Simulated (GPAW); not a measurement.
# SnTe (Fm-3m) in GPAW: notebook, part 2 of 2

GPAW 26.7.0. Earlier steps stand in the parts before.

### 4 Hybrid scf, TPSSh

Input file run.py:

```python
import numpy as np
from ase import Atoms
from ase.dft.bandgap import bandgap
from ase.io import write
from gpaw import GPAW, PW
from gpaw.xc import parametrizedxc

class ScaledMGGA(parametrizedxc.ParametrizedKernel):
    """Weighted sum of Libxc meta-GGA parts, named like '0.75_MGGA_X_..+1.0_MGGA_C_..'."""
    def __init__(self, name):
        super().__init__(name)
        self.type = 'MGGA'

    def calculate(self, e_g, n_sg, dedn_sg, sigma_xg, dedsigma_xg, tau_sg, dedtau_sg):
        e_g[:] = dedsigma_xg[:] = dedtau_sg[:] = 0.0
        for kernel, c in zip(self.kernels, self.coefs):
            e, v, s, t = [np.zeros_like(x) for x in [e_g, dedn_sg, dedsigma_xg, dedtau_sg]]
            kernel.calculate(e, n_sg, v, sigma_xg, s, tau_sg, t)
            e_g += c * e
            dedn_sg += c * v
            dedsigma_xg += c * s
            dedtau_sg += c * t

parametrizedxc.ParametrizedKernel = ScaledMGGA

atoms = Atoms(['Te', 'Sn'],
              cell=[[0.0, 3.15085, 3.15085],
                    [3.15085, 0.0, 3.15085],
                    [3.15085, 3.15085, 0.0]],
              scaled_positions=[[0.5, 0.5, 0.5],
                                [0.0, 0.0, 0.0]],
              pbc=True)

calc = GPAW(mode=PW(300),
            xc={'name': '0.900_MGGA_X_TPSS+1.0_MGGA_C_TPSS', 'fraction': 0.1, 'omega': 0.0, 'backend': 'pw'},
            kpts={'size': (2, 2, 2), 'gamma': True},
            occupations={'name': 'fermi-dirac', 'width': 0.05},
            nbands=19,
            convergence={'density': 0.0001},
            maxiter=80,
            txt='gpaw.txt')
atoms.calc = calc
energy = atoms.get_potential_energy()
calc.write('gs.gpw')
write('result.traj', atoms)
print(f'Energy: {energy:.6f} eV')
print('Fermi level:', round(calc.get_fermi_level(), 4), 'eV')
print(f'Gap: {bandgap(calc)[0]:.4f} eV, direct: {bandgap(calc, direct=True)[0]:.4f} eV')
```

Potentials or basis: GPAW PAW data sets (gpaw-data 1.2.1), pw.

Started as:

```sh
$ OMP_NUM_THREADS=1 python run.py
```

gpaw.txt:

```text
__  _  _
 | _ |_)|_||  |
 |__||  | ||/\| - 26.7.0

Input parameters:
  mode=PW(ecut=300.0),
  convergence={'density': 0.0001},
  kpts=MonkhorstPack(size=(2, 2, 2), gamma=True),
  maxiter=80,
  nbands=19,
  occupations=Occupations(name='fermi-dirac', width=0.05),
  xc=XC(name='0.900_MGGA_X_TPSS+1.0_MGGA_C_TPSS', fraction=0.1, omega=0.0, backend='pw')

Diagonalizing LCAO Hamiltonian
Converting LCAO to pw mode

                 Te

       Sn

Atoms  # Å, Bohr magnetons
|   | symbol |        x |        y |        z |    initial magnetic moments |
|---|--------|----------|----------|----------|-----------------------------|
| 0 |     Te | 3.150850 | 3.150850 | 3.150850 | ( 0.0000,  0.0000,  0.0000) |
[... 185 lines left out ...]
|iter:   2| |  -17.784424 | -1.35 | -1.02 |
|iter:   3| |  -17.718295 | -2.69 | -1.21 |
|iter:   4| |  -17.632994 | -2.76 | -1.32 |
|iter:   5| |  -17.624154 | -2.72 | -1.51 |
|iter:   6| |  -17.620810 | -3.70 | -1.80 |
|iter:   7| |  -17.620910c| -3.92 | -2.21 |
|iter:   8| |  -17.621063c| -5.48 | -2.89 |
|iter:   9| |  -17.621181c| -5.86 | -3.11 |
|iter:  10| |  -17.621221c| -7.10 | -3.44 |
|iter:  11| |  -17.621202c| -6.82 | -3.42 |
|iter:  12| |  -17.621143c| -6.65 | -3.65 |
|iter:  13| |  -17.621114c| -8.08c| -4.25c|

Converged in 13 steps
Energy contributions relative to reference atoms: (reference = -352801.376741)

Energy contributions:
  Kinetic:          36.199723
  Coulomb:         -32.216264
  Zero:              0.394435
  External:          0.000000
  Xc:              892.467266
  Entropy:          -0.017895
  Spinorbit:         0.000000
  Hybrid_Xc_Cc:      -873.251908
  Hybrid_Xc_Vc:       -20.169462
  Hybrid_Xc_Vv:       -21.035955
  ----------------------------
  Free energy:     -17.630061
  Extrapolated:    -17.621114

dipole moment: (-21.389293, -21.389293, -21.389293)  # |e|*Ang

Fermi level: 6.588
Eigenvalues  # (at kpt = [0.000, 0.000, 0.000])
| band index |      eig [eV] | occ [0-2] |
|------------|---------------|-----------|
|          0 |       -16.864 |     2.000 |
|        ... |               |           |
|          2 |       -16.864 |     2.000 |
|          3 |       -16.861 |     2.000 |
|          4 |       -16.861 |     2.000 |
|          5 |        -6.978 |     2.000 |
|          6 |         1.553 |     2.000 |
|          7 |         4.174 |     2.000 |
[... 9 lines left out ...]
|         17 |        13.946 |     0.000 |
|         18 |        13.946 |     0.000 |

Gap: 0.311 eV
Transition (v -> c):
  (s=0, k=2, n=9, [0.50, 0.50, 0.50]) -> (s=0, k=2, n=10, [0.50, 0.50, 0.50])
No difference between direct/indirect transitions
# Writing to gs.gpw (mode='')
```

Hardware: 1 thread of Intel Xeon Platinum 8488C (Sapphire Rapids), shared host.

These settings aren't checked as converged: the numbers below hold their error.

What came out:

```yaml
Free_energy: -17.6301 eV
Band_gap_on_the_k_mesh: 0.31 eV, direct
```

Caveat: the k mesh is coarse (spacing up to 0.86 Å⁻¹), so the values aren't converged, least of all with exact exchange; exact exchange converges slowly with the k mesh, and this mesh is small; the scaled meta-GGA exchange is a class typed in the script; the PAW data sets were made with another functional, which shifts forces and pressure a little; spin-orbit coupling is left out, which moves the levels of the heavy elements.

### 5 Equation of state, OLYP+D3(BJ)

Input file run.py:

```python
from ase.calculators.mixing import SumCalculator
from ase.eos import EquationOfState
from ase.io import Trajectory
from ase.spacegroup import crystal
from ase.units import GPa
from dftd3.ase import DFTD3
from gpaw import GPAW, PW, setup_paths

setup_paths.insert(0, '.')

# Te 4b
# Sn 4a
atoms = crystal(['Te', 'Sn'],
                basis=[[0.5, 0.0, 0.0],
                       [0.0, 0.0, 0.0]],
                spacegroup=225, setting=1,  # Fm-3m
                cellpar=[6.3017, 6.3017, 6.3017, 90.0, 90.0, 90.0],
                primitive_cell=True)

traj = Trajectory('eos.traj', 'w')
volumes, energies = [], []
for x in [0.94, 0.96, 0.98, 1.0, 1.02, 1.04, 1.06]:
    a = atoms.copy()
    a.set_cell(atoms.cell * x**(1 / 3), scale_atoms=True)
    calc = GPAW(mode=PW(600),
                xc='GGA_X_OPTX+GGA_C_LYP',
                kpts={'size': (6, 6, 6), 'gamma': True},
                occupations={'name': 'fermi-dirac', 'width': 0.05},
                nbands=19,
                convergence={'density': 1e-05, 'energy': 1e-05},
                eigensolver='davidson',
                maxiter=150,
                txt=f'eos-{x:.2f}.txt')
    a.calc = SumCalculator([calc, DFTD3(method='olyp', damping='d3bj')])
    energies.append(a.get_potential_energy())
    volumes.append(a.get_volume())
    p = -a.get_stress()[:3].mean() / GPa
    calc.write(f'eos-{x:.2f}.gpw')
    traj.write(a)
    print(f'{x:.2f} {volumes[-1]:10.4f} A^3 {energies[-1]:14.6f} eV {p:9.3f} GPa', flush=True)

v0, e0, B = EquationOfState(volumes, energies, eos='birchmurnaghan').fit()
print(f'V0 = {v0:.4f} A^3, E0 = {e0:.6f} eV, B0 = {B / GPa:.2f} GPa')
```

Potentials or basis: PAW data sets generated in the run's folder for this functional, pw.

Started as:

```sh
$ gpaw-setup -f GGA_X_OPTX+GGA_C_LYP Sn Te
$ OMP_NUM_THREADS=1 python run.py
```

Hardware: 1 thread of Arm Neoverse V1, shared host.

The run converged. Its results:

| Item | Value |
| --- | --- |
| Equilibrium volume | 28.86 Å³/atom (rough: see the caveat) |
| Bulk modulus | 55 GPa (rough) |

Energy against volume, from the lowest point:
```tsv
volume (Å³/atom)	energy (meV/atom)
29.404	0.00
30.030	5.75
30.656	14.93
31.281	26.95
31.907	41.53
32.532	58.23
33.158	76.48
```

Caveat: the minimum lies near or beyond the end of the volumes run.

### 6 Equation of state, LDA

Input file run.py:

```python
from ase import Atoms
from ase.eos import EquationOfState
from ase.io import Trajectory
from ase.units import GPa
from gpaw import GPAW, PW

atoms = Atoms(['Te', 'Sn'],
              cell=[[0.0, 3.15085, 3.15085],
                    [3.15085, 0.0, 3.15085],
                    [3.15085, 3.15085, 0.0]],
              scaled_positions=[[0.5, 0.5, 0.5],
                                [0.0, 0.0, 0.0]],
              pbc=True)

traj = Trajectory('eos.traj', 'w')
volumes, energies = [], []
for x in [0.94, 0.96, 0.98, 1.0, 1.02, 1.04, 1.06]:
    a = atoms.copy()
    a.set_cell(atoms.cell * x**(1 / 3), scale_atoms=True)
    calc = GPAW(mode=PW(800),
                xc='LDA',
                kpts={'size': (6, 6, 6), 'gamma': True},
                occupations={'name': 'fermi-dirac', 'width': 0.05},
                setups='hgh',
                nbands=-9,
                convergence={'density': 1e-05, 'energy': 1e-05},
                maxiter=150,
                txt=f'eos-{x:.2f}.txt')
    a.calc = calc
    energies.append(a.get_potential_energy(force_consistent=True))
    volumes.append(a.get_volume())
    p = -a.get_stress()[:3].mean() / GPa
    calc.write(f'eos-{x:.2f}.gpw')
    traj.write(a)
    print(f'{x:.2f} {volumes[-1]:10.4f} A^3 {energies[-1]:14.6f} eV {p:9.3f} GPa', flush=True)

v0, e0, B = EquationOfState(volumes, energies, eos='birchmurnaghan').fit()
print(f'V0 = {v0:.4f} A^3, E0 = {e0:.6f} eV, B0 = {B / GPa:.2f} GPa')
```

Potentials or basis: HGH pseudopotentials, pw.

Started as:

```sh
$ OMP_NUM_THREADS=1 python run.py
```

Results (log left out):

```yaml
Equilibrium_volume: 30.24 Å³/atom
Bulk_modulus: 50 GPa
Pressure_derivative_of_the_bulk_modulus: 4.8
```

Energy against volume, from the lowest point:
```
volume (Å³/atom)  energy (meV/atom)
          29.404               3.56
          30.030               0.00
          30.656               0.66
          31.281               5.07
          31.907              12.79
          32.532              23.45
          33.158              36.74
```

Caveat: HGH potentials are hard and often keep d shells in the core, so these values are rough.

### 7 Against experiment

Step 2. A measured gap of SnTe is 0.18 eV (direct; 300 K; a printed reference work, textbook); the calculated 0.11 eV misses it by -0.07 eV. Spin-orbit coupling on Sn, Te is left out. The value is that of PBE on a finite k mesh, which can miss the band edges, without temperature or zero-point motion. Semilocal functionals fall short of measured gaps as a rule.
